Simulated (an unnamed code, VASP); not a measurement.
HfB: VASP and the unnamed code over several settings

```
CELL_PARAMETERS angstrom
0.00000 2.31000 2.31000
2.31000 0.00000 2.31000
2.31000 2.31000 0.00000
ATOMIC_POSITIONS crystal
Hf 0.50000 0.50000 0.50000
B 0.00000 0.00000 0.00000
```

Single points on this cell with VASP 6.6.1 and the unnamed code. Each row is one pair of runs. Alike in all rows: spin: off; k mesh: 10 × 10 × 10.

```csv
level,smearing,"VASP's potentials, cutoff","unnamed code's potentials, cutoff","gap on the k mesh at the Fermi level (eV), VASP","gap on the k mesh at the Fermi level (eV), the unnamed code"
PBEsol,"fermi-dirac, width 0.05 eV","VASP PAW PBE potentials, release 64 (Hf_pv, B), 520 eV","unnamed-code PAW, 420 eV",none,none
r2SCAN,"fermi-dirac, width 0.05 eV","VASP PAW PBE potentials, release 64 (Hf_pv, B), 520 eV","unnamed-code PAW, 500 eV",none,none
PBE,"gaussian, width 0.025 eV","VASP PAW PBE potentials, release 64 (Hf_pv, B), 520 eV","unnamed-code PAW, 420 eV",none,none
PBE,"gaussian, width 0.026 eV","VASP PAW PBE potentials, release 64 (Hf_pv, B), 520 eV","unnamed-code PAW, 420 eV",none,none
PBE,"gaussian, width 0.027 eV","VASP PAW PBE potentials, release 64 (Hf_pv, B), 520 eV","unnamed-code PAW, 420 eV",none,none
PBE,"gaussian, width 0.028 eV","VASP PAW PBE potentials, release 64 (Hf_pv, B), 520 eV","unnamed-code PAW, 420 eV",none,none
PBEsol,"gaussian, width 0.1 eV","VASP PAW PBE potentials, release 64 (Hf_pv, B), 520 eV","unnamed-code PAW, 420 eV",none,none
LDA,"gaussian, width 0.1 eV","VASP PAW LDA potentials, release 64 (Hf_pv, B), 520 eV","unnamed-code PAW, 420 eV",none,none
```

A gap of «none» marks a metal or a gap that the smearing closes.

Wall times: PBE single point in the unnamed code (4 runs), 0.68 to 0.88 s each on 2 threads. Between them, the runs used 1 to 2 threads of various AMD EPYC, Arm Neoverse and Intel Xeon processors. The hosts were shared with other jobs. The unnamed code was a development build.
